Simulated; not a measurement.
Crystal: YS.

```
Y S
1.0
     0.00000    2.74365    2.74365
     2.74365    0.00000    2.74365
     2.74365    2.74365    0.00000
Y S
1 1
Cartesian
  2.7437 2.7437 2.7437
  0.0000 0.0000 0.0000
```

| Item | Value |
| --- | --- |
| Program | unnamed code |
| Task | relaxation of cell and atoms |
| Functional | PBEsol |
| Potentials or basis | built-in PAW |
| Cutoff | 420 eV (not typed: the program's choice for these potentials) |
| k mesh | 8 × 8 × 8 |
| Occupations | fermi-dirac, width 0.05 eV |
| Spin | no spin polarisation |
| Hubbard terms | Y d U = 6 eV |

At the start: volume 20.65 Å³/atom.

Question: How do energy, volume and symmetry change on relaxing?

Answer: It ends after 6 steps and the volume is 22.36 Å³/atom (+8.3 %); space group Fm-3m (No. 225, to 0.05 Å).

Step by step:
```
step  energy change (eV)  largest force (eV/Å)  volume (Å³)
   1              0.0000                0.0000        41.31
   2             -0.0414                0.0000        47.31
   3             -0.0658                0.0000        45.29
   4             -0.0672                0.0000        44.60
   5             -0.0673                0.0000        44.72
   6             -0.0674                0.0000        44.72
```

Final structure:
```
CELL_PARAMETERS angstrom
0.00000 2.81734 2.81734
2.81734 0.00000 2.81734
2.81734 2.81734 0.00000
ATOMIC_POSITIONS crystal
Y 0.50000 0.50000 0.50000
S 0.00000 0.00000 0.00000
```

Caveat: the plane-wave basis is chosen anew once the cell has moved, so the energies of steps on either side of that aren't comparable; U without spin polarisation on a metal has little footing; the PAW data sets come from PBE, with cores solved anew for the run's functional, which leaves a small shift of forces and pressure.

The PBEsol+U cell relaxation behind this (2 atoms in its input) needed 4.7 s (wall time) on 2 threads of Arm Neoverse V2, with a peak memory of 0.31 GiB. The command was `dft run input.yaml --threads 2 --pin off --max-ram 5632MiB --backend cpu --events-out ev --progress --plain --runs-dir out`. The host was shared, so the time is rough. The program was a development build.
